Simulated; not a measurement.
ZnO with nitrogen replacing O — gradients around a point defect

Defect: nitrogen replacing O, cell charge -1, 48 atoms; a supercell of ZnO (wurtzite type, P6_3mc) built from a structure deposited in the COD, with the ions relaxed around the defect (PBE).

```yaml
crystal:
  lattice:
    - [6.49862, 0.00000, 0.00000]
    - [-4.87396, 8.44195, 0.00000]
    - [0.00000, 0.00000, 10.41142]
  atoms:
    - { symbol: Zn, position: [0.17274, 0.21835, 0.24791] }
    - { symbol: Zn, position: [0.16672, 0.22126, 0.74704] }
    - { symbol: Zn, position: [0.16722, 0.55597, 0.25042] }
    - { symbol: Zn, position: [0.16684, 0.55577, 0.75134] }
    - { symbol: Zn, position: [0.17165, 0.89618, 0.24764] }
    - { symbol: Zn, position: [0.16721, 0.88984, 0.74689] }
    - { symbol: Zn, position: [0.65470, 0.21848, 0.24778] }
    - { symbol: Zn, position: [0.66537, 0.22150, 0.74694] }
    - { symbol: Zn, position: [0.66386, 0.55241, 0.24881] }
    - { symbol: Zn, position: [0.66687, 0.55582, 0.75149] }
    - { symbol: Zn, position: [0.66938, 0.89180, 0.24663] }
    - { symbol: Zn, position: [0.66708, 0.88914, 0.75177] }
    - { symbol: Zn, position: [0.33328, 0.11108, 0.00685] }
    - { symbol: Zn, position: [0.33317, 0.11081, 0.49281] }
    - { symbol: Zn, position: [0.33127, 0.44177, 0.00112] }
    - { symbol: Zn, position: [0.33309, 0.44444, 0.49987] }
    - { symbol: Zn, position: [0.33193, 0.77924, 0.00160] }
    - { symbol: Zn, position: [0.33505, 0.77848, 0.49930] }
    - { symbol: Zn, position: [0.83548, 0.11384, 0.00140] }
    - { symbol: Zn, position: [0.83289, 0.11065, 0.49795] }
    - { symbol: Zn, position: [0.83124, 0.44157, 0.00104] }
    - { symbol: Zn, position: [0.83412, 0.44518, 0.49952] }
    - { symbol: Zn, position: [0.83691, 0.77908, 0.00179] }
    - { symbol: Zn, position: [0.83177, 0.77718, 0.49862] }
    - { symbol: N, position: [0.33293, 0.11069, 0.19058] }
    - { symbol: O, position: [0.33332, 0.11099, 0.68569] }
    - { symbol: O, position: [0.33140, 0.44559, 0.19077] }
    - { symbol: O, position: [0.33429, 0.44560, 0.69069] }
    - { symbol: O, position: [0.33344, 0.77625, 0.19120] }
    - { symbol: O, position: [0.33475, 0.77748, 0.69027] }
    - { symbol: O, position: [0.83556, 0.11414, 0.19089] }
    - { symbol: O, position: [0.83205, 0.10947, 0.68904] }
    - { symbol: O, position: [0.83734, 0.44633, 0.19086] }
    - { symbol: O, position: [0.83437, 0.44593, 0.69046] }
    - { symbol: O, position: [0.82945, 0.77412, 0.19149] }
    - { symbol: O, position: [0.83129, 0.77718, 0.68980] }
    - { symbol: O, position: [0.16537, 0.22391, 0.44273] }
    - { symbol: O, position: [0.16593, 0.22251, 0.93550] }
    - { symbol: O, position: [0.16765, 0.55624, 0.44162] }
    - { symbol: O, position: [0.16689, 0.55584, 0.94112] }
    - { symbol: O, position: [0.16384, 0.88536, 0.44256] }
    - { symbol: O, position: [0.16557, 0.88764, 0.93559] }
    - { symbol: O, position: [0.67079, 0.22432, 0.44267] }
    - { symbol: O, position: [0.66782, 0.22244, 0.93548] }
    - { symbol: O, position: [0.66566, 0.55484, 0.44047] }
    - { symbol: O, position: [0.66657, 0.55545, 0.94142] }
    - { symbol: O, position: [0.66670, 0.88859, 0.43889] }
    - { symbol: O, position: [0.66719, 0.88925, 0.94177] }
```

Atom numbers follow the list; atoms alike are taken as one site, whose name carries the number of the first.

The defect sits at fractional position (0.3329, 0.1107, 0.1906).

All values are calculated (DFT, PBE, plane waves and PAW, scalar-relativistic, 420 eV cutoff, Γ-centred 3×2×2 k-points, Fermi–Dirac smearing 0.01 eV, cell charge -1), not measured.

Conventions: |V_zz| ≥ |V_yy| ≥ |V_xx|, η = (V_xx − V_yy)/V_zz, C_Q = eQV_zz/h.

Moments used: Q(14N) = 20.44 mb; Q(67Zn) = 122.0 mb; Q(17O) = -25.58 mb.

The last gradient column comes from a run on the pure host: its own cell of 4 atoms at the same lattice, PBE, 12×12×7 k-points, ions relaxed with PBE. Small differences can come from the two k-meshes. Its pressure is 5 GPa.

(1) List the sites by distance from the defect with their parameters.

## Answers

(1) The run is not spin-polarised.

| site | atoms alike | distance (Å) | to the next image (Å) | V_zz (10²¹ V/m²) | η | C_Q (MHz) | V_zz (η) in the pure host |
| --- | --- | --- | --- | --- | --- | --- | --- |
| N | 1 | 0.00 | 6.50 | -0.39 | 0.77 | -0.191 | O -0.27 (0.00) |
| Zn5 | 1 | 1.91 | 6.77 | -6.90 | 0.21 | -20.3 | 0.52 (0.00) |
| Zn1 | 1 | 1.91 | 5.05 | -6.86 | 0.27 | -20.2 | 0.52 (0.00) |
| Zn7 | 1 | 1.91 | 5.05 | -6.88 | 0.27 | -20.3 | 0.52 (0.00) |
| Zn13 | 1 | 1.91 | 6.77 | -6.48 | 0.03 | -19.1 | 0.52 (0.00) |
| Zn14 | 1 | 3.15 | 7.22 | 2.04 | 0.01 | 6.01 | 0.52 (0.00) |
| O37 | 1 | 3.24 | 5.60 | -1.28 | 0.36 | 0.791 | -0.27 (0.00) |
| O41 | 1 | 3.24 | 7.23 | -1.26 | 0.34 | 0.782 | -0.27 (0.00) |
| O43 | 1 | 3.24 | 5.60 | -1.30 | 0.41 | 0.801 | -0.27 (0.00) |
| O31 | 1 | 3.25 | 3.25 | -1.33 | 0.36 | 0.821 | -0.27 (0.00) |
| O42 | 1 | 3.25 | 7.26 | -0.98 | 0.03 | 0.608 | -0.27 (0.00) |
| O38 | 1 | 3.26 | 5.63 | -0.90 | 0.31 | 0.555 | -0.27 (0.00) |
| O34 | 1 | 6.14 | 6.15 | -0.54 | 0.20 | 0.333 | -0.27 (0.00) |
| Zn4 | 1 | 6.75 | 6.75 | -0.13 | 0.73 | -0.381 | 0.52 (0.00) |

The nearest sites are listed, then the nearest (where missing) and the farthest of each element: 14 of 48 sites, with |V_zz| up to 1.75 on the others.

Against the pure host, among the host's own atoms, the gradient tensor moves most on Zn13 at 1.91 Å, by 7.00 along its most changed direction (V_zz from 0.52 to -6.48); on Zn4, the farthest listed (6.75 Å), it moves by 0.46. On Zn5, Zn1, Zn7, O31, O42, O38 and Zn4 the largest value lies along another axis than in the host, so the two V_zz can't be compared directly. On Zn13 the defect's part outweighs the host's, and V_zz turns sign along the same axis.

The impurity has 4 Zn at 1.91 Å; also 1 Zn at 3.15 Å.

The defect repeats with the cell of 48 atoms, so it feels its images. O31, O34 and Zn4 lie about as near to a second image as to the first, so V_zz and η there (zeros too) aren't those beside a lone defect. The shape of the repeated cell lowers the symmetry of the defect's site from 3m to 1, so η and the spread among like neighbours partly reflect the cell. The gap on the mesh is only 0.16 eV, so the electronic state itself may be unsound. A uniform background compensates the cell's charge. With a gap of 0.2 eV on this mesh, small gradients can still move by 0.1 × 10²¹ V/m² or more as the k-mesh gets denser. The cell keeps the host's lattice, and with the defect in it the PBE pressure is 5 GPa (in a charged cell this depends on the convention for the mean potential).

Timing: of two timed runs behind this (inputs of 4 to 48 atoms), the shorter took 39 s of wall time and the longer 4.1 min, on 1 to 4 threads of Arm Neoverse N1 or Arm Neoverse V1. Launch command of the longer: `dft run input.yaml --threads 4 --pin off --max-ram 8192MiB --backend cpu --events-out ev --progress --plain --runs-dir out`. The machines were shared, and the program was a development build.
